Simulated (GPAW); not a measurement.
# Sb (Im-3m) in GPAW: further runs

The runs below take Sb through relaxation of cell and atoms, single point, with PBEsol+D4, PBE.

Everything below comes from runs of GPAW 26.7.0. Logs are shortened: lines on timing, memory, paths and dates and some standing lists are left out, and cuts for length are marked. The log counts tension as positive stress, the text compression.

**1. The structure**

The structure is cubic, space group Im-3m (No. 229). Conventional cell: a = 3.743 Å, b = 3.743 Å, c = 3.743 Å, α = 90.00°, β = 90.00°, γ = 90.00°. Sb (site symmetry m-3m) has 8 Sb at 3.24 Å as nearest neighbours.

This isn't the form of Sb at room conditions, which is rhombohedral.

**2. Relaxation of cell and atoms, PBEsol+D4**

The input, run.py:

```python
from ase import Atoms
from ase.calculators.mixing import SumCalculator
from ase.filters import FrechetCellFilter
from ase.io import write
from ase.optimize import BFGS
from dftd4.ase import DFTD4
from gpaw import GPAW, PW, setup_paths

setup_paths.insert(0, '.')

atoms = Atoms(['Sb'],
              cell=[[-1.8713408863, 1.8713408863, 1.8713408863],
                    [1.8713408863, -1.8713408863, 1.8713408863],
                    [1.8713408863, 1.8713408863, -1.8713408863]],
              scaled_positions=[[0.0, 0.0, 0.0]],
              pbc=True)

calc = GPAW(mode=PW(600),
            xc='PBEsol',
            kpts={'size': (10, 10, 10), 'gamma': True},
            occupations={'name': 'fermi-dirac', 'width': 0.05},
            nbands=15,
            convergence={'density': 1e-05, 'forces': 0.0001},
            maxiter=150,
            txt='gpaw.txt')
atoms.calc = SumCalculator([calc, DFTD4(method='pbesol')])
opt = BFGS(FrechetCellFilter(atoms), trajectory='relax.traj', logfile='-')
done = opt.run(fmax=0.02, steps=60)
calc.write('gs.gpw')
write('result.traj', atoms)
print('Converged:', done)
print('Cell:', atoms.cell.cellpar().round(4))
print('Volume:', round(atoms.get_volume(), 4))
print(atoms.get_scaled_positions().round(5))
```

Potentials or basis: PAW data sets generated in the run's folder for this functional, pw.

Command:

```sh
$ gpaw-setup -f PBEsol Sb
$ OMP_NUM_THREADS=1 python run.py
```

gpaw.txt:

```text
__  _  _
 | _ |_)|_||  |
 |__||  | ||/\| - 26.7.0

Input parameters:
  mode=PW(ecut=600.0),
  convergence={'density': 1e-05, 'forces': 0.0001},
  kpts=MonkhorstPack(size=(10, 10, 10), gamma=True),
  maxiter=150,
  nbands=15,
  occupations=Occupations(name='fermi-dirac', width=0.05),
  xc=XC(name='PBEsol')

Diagonalizing LCAO Hamiltonian
Converting LCAO to pw mode

       Sb

Atoms  # Å, Bohr magnetons
|   | symbol |        x |        y |        z |    initial magnetic moments |
|---|--------|----------|----------|----------|-----------------------------|
| 0 |     Sb | 0.000000 | 0.000000 | 0.000000 | ( 0.0000,  0.0000,  0.0000) |

Unit cell  # Å
| periodic |         x |         y |         z |  lengths |     angles |
|----------|-----------|-----------|-----------|----------|------------|
|      yes | -1.871341 |  1.871341 |  1.871341 | 3.241257 | 109.471221 |
|      yes |  1.871341 | -1.871341 |  1.871341 | 3.241257 | 109.471221 |
|      yes |  1.871341 |  1.871341 | -1.871341 | 3.241257 | 109.471221 |

Number of symmetries: 48
Symmetry operations  # r_c * U_cc + t_c -> r_c
|    | kind |            matrix            |
|----|------|------------------------------|
|  0 |  σ   |  1, 1, 1,  0, 0,-1,  0,-1, 0 |
|  1 |  C4  |  1, 1, 1,  0, 0,-1, -1, 0, 0 |
|  2 |  C2  |  1, 1, 1,  0,-1, 0,  0, 0,-1 |
|  3 |  S6  |  1, 1, 1,  0,-1, 0, -1, 0, 0 |
|  4 |  S6  |  1, 1, 1, -1, 0, 0,  0, 0,-1 |
|  5 |  C4  |  1, 1, 1, -1, 0, 0,  0,-1, 0 |
|  6 |  E   |  1, 0, 0,  0, 1, 0,  0, 0, 1 |
|  7 |  σ   |  1, 0, 0,  0, 1, 0, -1,-1,-1 |
|  8 |  σ   |  1, 0, 0,  0, 0, 1,  0, 1, 0 |
|  9 |  C3  |  1, 0, 0,  0, 0, 1, -1,-1,-1 |
| 10 |  C3  |  1, 0, 0, -1,-1,-1,  0, 1, 0 |
| 11 |  σ   |  1, 0, 0, -1,-1,-1,  0, 0, 1 |
| 12 |  σ   |  0, 1, 0,  1, 0, 0,  0, 0, 1 |
| 13 |  C2  |  0, 1, 0,  1, 0, 0, -1,-1,-1 |
| 14 |  C3  |  0, 1, 0,  0, 0, 1,  1, 0, 0 |
| 15 |  S4  |  0, 1, 0,  0, 0, 1, -1,-1,-1 |
| 16 |  S4  |  0, 1, 0, -1,-1,-1,  1, 0, 0 |
| 17 |  C3  |  0, 1, 0, -1,-1,-1,  0, 0, 1 |
| 18 |  C3  |  0, 0, 1,  1, 0, 0,  0, 1, 0 |
| 19 |  S4  |  0, 0, 1,  1, 0, 0, -1,-1,-1 |
| 20 |  σ   |  0, 0, 1,  0, 1, 0,  1, 0, 0 |
| 21 |  C3  |  0, 0, 1,  0, 1, 0, -1,-1,-1 |
| 22 |  C2  |  0, 0, 1, -1,-1,-1,  1, 0, 0 |
| 23 |  S4  |  0, 0, 1, -1,-1,-1,  0, 1, 0 |
| 24 |  C4  |  0, 0,-1,  1, 1, 1,  0,-1, 0 |
| 25 |  σ   |  0, 0,-1,  1, 1, 1, -1, 0, 0 |
| 26 |  S6  |  0, 0,-1,  0,-1, 0,  1, 1, 1 |
| 27 |  C2  |  0, 0,-1,  0,-1, 0, -1, 0, 0 |
| 28 |  C4  |  0, 0,-1, -1, 0, 0,  1, 1, 1 |
[... 159 lines left out ...]
Fermi level: 8.239
Eigenvalues  # (at kpt = [0.000, 0.000, 0.000])
| band index |      eig [eV] | occ [0-2] |
|------------|---------------|-----------|
|          0 |       -20.915 |     2.000 |
|          1 |       -20.915 |     2.000 |
|          2 |       -20.915 |     2.000 |
|          3 |       -20.838 |     2.000 |
|          4 |       -20.838 |     2.000 |
|          5 |        -4.792 |     2.000 |
|          6 |        13.931 |     0.000 |
|          7 |        13.931 |     0.000 |
|          8 |        13.931 |     0.000 |
|          9 |        19.664 |     0.000 |
|         10 |        19.664 |     0.000 |
|         11 |        19.664 |     0.000 |
|         12 |        20.142 |     0.000 |
|         13 |        20.142 |     0.000 |
|         14 |        20.148 |     0.000 |

No gap
No difference between direct/indirect transitions

Stress tensor  # eV/Ang^3
|         x |         y |         z |
|-----------|-----------|-----------|
|  0.002302 | -0.000000 |  0.000000 |
| -0.000000 |  0.002302 | -0.000000 |
|  0.000000 | -0.000000 |  0.002302 |

Forces  # eV/Ang
|       x |       y |        z |
|---------|---------|----------|
| 0.00000 | 0.00000 | -0.00000 |  # Sb   0

Interpolating wave functions to new cell

       Sb

Atoms  # Å, Bohr magnetons
|   | symbol |         x |         y |        z |    initial magnetic moments |
|---|--------|-----------|-----------|----------|-----------------------------|
| 0 |     Sb | -0.000000 | -0.000000 | 0.000000 | ( 0.0000,  0.0000,  0.0000) |

Unit cell  # Å
| periodic |         x |         y |         z |  lengths |     angles |
|----------|-----------|-----------|-----------|----------|------------|
|      yes | -1.860971 |  1.860971 |  1.860971 | 3.223296 | 109.471221 |
|      yes |  1.860971 | -1.860971 |  1.860971 | 3.223296 | 109.471221 |
|      yes |  1.860971 |  1.860971 | -1.860971 | 3.223296 | 109.471221 |

Number of symmetries: 48
Symmetry operations  # r_c * U_cc + t_c -> r_c
|    | kind |            matrix            |
|----|------|------------------------------|
|  0 |  σ   |  1, 1, 1,  0, 0,-1,  0,-1, 0 |
|  1 |  C4  |  1, 1, 1,  0, 0,-1, -1, 0, 0 |
|  2 |  C2  |  1, 1, 1,  0,-1, 0,  0, 0,-1 |
|  3 |  S6  |  1, 1, 1,  0,-1, 0, -1, 0, 0 |
|  4 |  S6  |  1, 1, 1, -1, 0, 0,  0, 0,-1 |
|  5 |  C4  |  1, 1, 1, -1, 0, 0,  0,-1, 0 |
|  6 |  E   |  1, 0, 0,  0, 1, 0,  0, 0, 1 |
|  7 |  σ   |  1, 0, 0,  0, 1, 0, -1,-1,-1 |
|  8 |  σ   |  1, 0, 0,  0, 0, 1,  0, 1, 0 |
|  9 |  C3  |  1, 0, 0,  0, 0, 1, -1,-1,-1 |
| 10 |  C3  |  1, 0, 0, -1,-1,-1,  0, 1, 0 |
| 11 |  σ   |  1, 0, 0, -1,-1,-1,  0, 0, 1 |
| 12 |  σ   |  0, 1, 0,  1, 0, 0,  0, 0, 1 |
| 13 |  C2  |  0, 1, 0,  1, 0, 0, -1,-1,-1 |
| 14 |  C3  |  0, 1, 0,  0, 0, 1,  1, 0, 0 |
| 15 |  S4  |  0, 1, 0,  0, 0, 1, -1,-1,-1 |
| 16 |  S4  |  0, 1, 0, -1,-1,-1,  1, 0, 0 |
| 17 |  C3  |  0, 1, 0, -1,-1,-1,  0, 0, 1 |
| 18 |  C3  |  0, 0, 1,  1, 0, 0,  0, 1, 0 |
| 19 |  S4  |  0, 0, 1,  1, 0, 0, -1,-1,-1 |
| 20 |  σ   |  0, 0, 1,  0, 1, 0,  1, 0, 0 |
| 21 |  C3  |  0, 0, 1,  0, 1, 0, -1,-1,-1 |
| 22 |  C2  |  0, 0, 1, -1,-1,-1,  1, 0, 0 |
| 23 |  S4  |  0, 0, 1, -1,-1,-1,  0, 1, 0 |
| 24 |  C4  |  0, 0,-1,  1, 1, 1,  0,-1, 0 |
| 25 |  σ   |  0, 0,-1,  1, 1, 1, -1, 0, 0 |
| 26 |  S6  |  0, 0,-1,  0,-1, 0,  1, 1, 1 |
| 27 |  C2  |  0, 0,-1,  0,-1, 0, -1, 0, 0 |
| 28 |  C4  |  0, 0,-1, -1, 0, 0,  1, 1, 1 |
[... 159 lines left out ...]
Fermi level: 8.456
Eigenvalues  # (at kpt = [0.000, 0.000, 0.000])
| band index |      eig [eV] | occ [0-2] |
|------------|---------------|-----------|
|          0 |       -20.708 |     2.000 |
|          1 |       -20.708 |     2.000 |
|          2 |       -20.708 |     2.000 |
|          3 |       -20.626 |     2.000 |
|          4 |       -20.626 |     2.000 |
|          5 |        -4.711 |     2.000 |
|          6 |        14.283 |     0.000 |
|          7 |        14.283 |     0.000 |
|          8 |        14.283 |     0.000 |
|          9 |        19.971 |     0.000 |
|         10 |        19.971 |     0.000 |
|         11 |        19.971 |     0.000 |
|         12 |        20.377 |     0.000 |
|         13 |        20.377 |     0.000 |
|         14 |        20.377 |     0.000 |

No gap
No difference between direct/indirect transitions

Stress tensor  # eV/Ang^3
|         x |         y |         z |
|-----------|-----------|-----------|
| -0.004822 | -0.000000 |  0.000000 |
| -0.000000 | -0.004822 | -0.000000 |
|  0.000000 | -0.000000 | -0.004822 |

Forces  # eV/Ang
|        x |        y |       z |
|----------|----------|---------|
| -0.00000 | -0.00000 | 0.00000 |  # Sb   0

Interpolating wave functions to new cell

       Sb

Atoms  # Å, Bohr magnetons
|   | symbol |         x |         y |        z |    initial magnetic moments |
|---|--------|-----------|-----------|----------|-----------------------------|
| 0 |     Sb | -0.000000 | -0.000000 | 0.000000 | ( 0.0000,  0.0000,  0.0000) |

Unit cell  # Å
| periodic |         x |         y |         z |  lengths |     angles |
|----------|-----------|-----------|-----------|----------|------------|
|      yes | -1.848967 |  1.848967 |  1.848967 | 3.202505 | 109.471221 |
|      yes |  1.848967 | -1.848967 |  1.848967 | 3.202505 | 109.471221 |
|      yes |  1.848967 |  1.848967 | -1.848967 | 3.202505 | 109.471221 |

Number of symmetries: 48
Symmetry operations  # r_c * U_cc + t_c -> r_c
|    | kind |            matrix            |
|----|------|------------------------------|
|  0 |  σ   |  1, 1, 1,  0, 0,-1,  0,-1, 0 |
|  1 |  C4  |  1, 1, 1,  0, 0,-1, -1, 0, 0 |
|  2 |  C2  |  1, 1, 1,  0,-1, 0,  0, 0,-1 |
|  3 |  S6  |  1, 1, 1,  0,-1, 0, -1, 0, 0 |
|  4 |  S6  |  1, 1, 1, -1, 0, 0,  0, 0,-1 |
|  5 |  C4  |  1, 1, 1, -1, 0, 0,  0,-1, 0 |
|  6 |  E   |  1, 0, 0,  0, 1, 0,  0, 0, 1 |
|  7 |  σ   |  1, 0, 0,  0, 1, 0, -1,-1,-1 |
|  8 |  σ   |  1, 0, 0,  0, 0, 1,  0, 1, 0 |
|  9 |  C3  |  1, 0, 0,  0, 0, 1, -1,-1,-1 |
| 10 |  C3  |  1, 0, 0, -1,-1,-1,  0, 1, 0 |
| 11 |  σ   |  1, 0, 0, -1,-1,-1,  0, 0, 1 |
| 12 |  σ   |  0, 1, 0,  1, 0, 0,  0, 0, 1 |
| 13 |  C2  |  0, 1, 0,  1, 0, 0, -1,-1,-1 |
| 14 |  C3  |  0, 1, 0,  0, 0, 1,  1, 0, 0 |
| 15 |  S4  |  0, 1, 0,  0, 0, 1, -1,-1,-1 |
| 16 |  S4  |  0, 1, 0, -1,-1,-1,  1, 0, 0 |
| 17 |  C3  |  0, 1, 0, -1,-1,-1,  0, 0, 1 |
| 18 |  C3  |  0, 0, 1,  1, 0, 0,  0, 1, 0 |
| 19 |  S4  |  0, 0, 1,  1, 0, 0, -1,-1,-1 |
| 20 |  σ   |  0, 0, 1,  0, 1, 0,  1, 0, 0 |
| 21 |  C3  |  0, 0, 1,  0, 1, 0, -1,-1,-1 |
| 22 |  C2  |  0, 0, 1, -1,-1,-1,  1, 0, 0 |
| 23 |  S4  |  0, 0, 1, -1,-1,-1,  0, 1, 0 |
| 24 |  C4  |  0, 0,-1,  1, 1, 1,  0,-1, 0 |
| 25 |  σ   |  0, 0,-1,  1, 1, 1, -1, 0, 0 |
| 26 |  S6  |  0, 0,-1,  0,-1, 0,  1, 1, 1 |
| 27 |  C2  |  0, 0,-1,  0,-1, 0, -1, 0, 0 |
| 28 |  C4  |  0, 0,-1, -1, 0, 0,  1, 1, 1 |
[... 159 lines left out ...]
Fermi level: 8.714
Eigenvalues  # (at kpt = [0.000, 0.000, 0.000])
| band index |      eig [eV] | occ [0-2] |
|------------|---------------|-----------|
|          0 |       -20.464 |     2.000 |
|          1 |       -20.464 |     2.000 |
|          2 |       -20.464 |     2.000 |
|          3 |       -20.376 |     2.000 |
|          4 |       -20.376 |     2.000 |
|          5 |        -4.615 |     2.000 |
|          6 |        14.699 |     0.000 |
|          7 |        14.699 |     0.000 |
|          8 |        14.699 |     0.000 |
|          9 |        20.336 |     0.000 |
|         10 |        20.336 |     0.000 |
|         11 |        20.336 |     0.000 |
|         12 |        20.653 |     0.000 |
|         13 |        20.653 |     0.000 |
|         14 |        20.653 |     0.000 |

No gap
No difference between direct/indirect transitions

Stress tensor  # eV/Ang^3
|         x |         y |         z |
|-----------|-----------|-----------|
| -0.013739 |  0.000000 |  0.000000 |
|  0.000000 | -0.013739 | -0.000000 |
|  0.000000 | -0.000000 | -0.013739 |

Forces  # eV/Ang
|       x |       y |        z |
|---------|---------|----------|
| 0.00000 | 0.00000 | -0.00000 |  # Sb   0

# Writing to gs.gpw (mode='')
```

It took 32 s on 1 thread of Arm Neoverse V1, shared host; peak memory 0.16 GiB.

What came out:

| Quantity | Value |
| --- | --- |
| Free energy | -4.9878 eV |
| Relaxed volume | 25.28 Å³/atom |
| Relaxed cell | a = 3.203 Å, b = 3.203 Å, c = 3.203 Å, α = 109.47°, β = 109.47°, γ = 109.47° |
| Space group after relaxing (to 0.05 Å) | Im-3m (No. 229) |
| Energy gained by relaxing | 6.7 meV/atom |
| Ionic steps | 3 |
| Pressure after relaxing | 0.1 GPa |
| Band gap on the k mesh | none (metal or under the smearing width) |
| Dispersion energy per atom | -0.346 eV |

The path:
| step | energy change (eV) | largest force (eV/Å) | pressure (GPa) | volume (Å³) |
| --- | --- | --- | --- | --- |
| 1 | 0.0000 | 0.0000 | -2.38 | 26.21 |
| 2 | -0.0049 | 0.0000 | -1.30 | 25.78 |
| 3 | -0.0067 | 0.0000 | 0.05 | 25.28 |

Final structure:
```
Sb
1.0
    -1.84897    1.84897    1.84897
     1.84897   -1.84897    1.84897
     1.84897    1.84897   -1.84897
Sb
1
Direct
  0.00000 0.00000 0.00000
```

Caveat: the real-space grid changes only in steps as the cell moves; pairwise dispersion overbinds metals, which lowers pressure and volume. Spin-orbit coupling is left out, which matters for the levels of Sb.

**3. Single point, PBE**

The input, run.py:

```python
from ase.dft.bandgap import bandgap
from ase.io import read, write
from ase.units import GPa
from gpaw import GPAW, PW

atoms = read('POSCAR')

calc = GPAW(mode=PW(450),
            xc='PBE',
            kpts={'size': (8, 8, 8), 'gamma': True},
            occupations={'name': 'fermi-dirac', 'width': 0.05},
            nbands=15,
            maxiter=120,
            txt='gpaw.txt')
atoms.calc = calc
energy = atoms.get_potential_energy()
forces = atoms.get_forces()
stress = atoms.get_stress()
calc.write('gs.gpw')
write('result.traj', atoms)
print(f'Energy: {energy:.6f} eV')
print('Forces (eV/A):')
print(forces.round(4))
print('Stress (GPa):', (stress / GPa).round(3))
print('Fermi level:', round(calc.get_fermi_level(), 4), 'eV')
print(f'Gap: {bandgap(calc)[0]:.4f} eV, direct: {bandgap(calc, direct=True)[0]:.4f} eV')
```

The input, POSCAR:

```
Sb
1.0
   -1.8713408863      1.8713408863      1.8713408863
    1.8713408863     -1.8713408863      1.8713408863
    1.8713408863      1.8713408863     -1.8713408863
Sb
1
Direct
    0.0000000000      0.0000000000      0.0000000000
```

Potentials or basis: GPAW PAW data sets (gpaw-data 1.2.1), pw.

Command:

```sh
$ OMP_NUM_THREADS=1 python run.py
```

It took 3.6 s on 1 thread of Arm Neoverse V2, shared host; peak memory 0.13 GiB.

Results (log left out):

- Free energy: -4.1099 eV
- Pressure: -0.1 GPa
- Band gap on the k mesh: none (metal or under the smearing width)

Levels at points of the mesh, in eV from the Fermi level:
```tsv
k point	band 5	band 6	band 7	band 8	band 9	band 10	band 11
(0.00, 0.00, 0.00)	-29.12	-12.95	5.78	5.78	5.78	11.47	11.47
(0.50, 0.50, 0.00)	-29.07	-8.74	-5.66	1.83	3.91	6.71	7.24
(0.50, 0.50, 0.50)	-29.08	-5.37	-1.97	-1.97	-1.97	3.03	3.03
```

Caveat: the cutoff is short for stress and forces, so pressures can be off by a GPa or more. Spin-orbit coupling is left out, which matters for the levels of Sb.
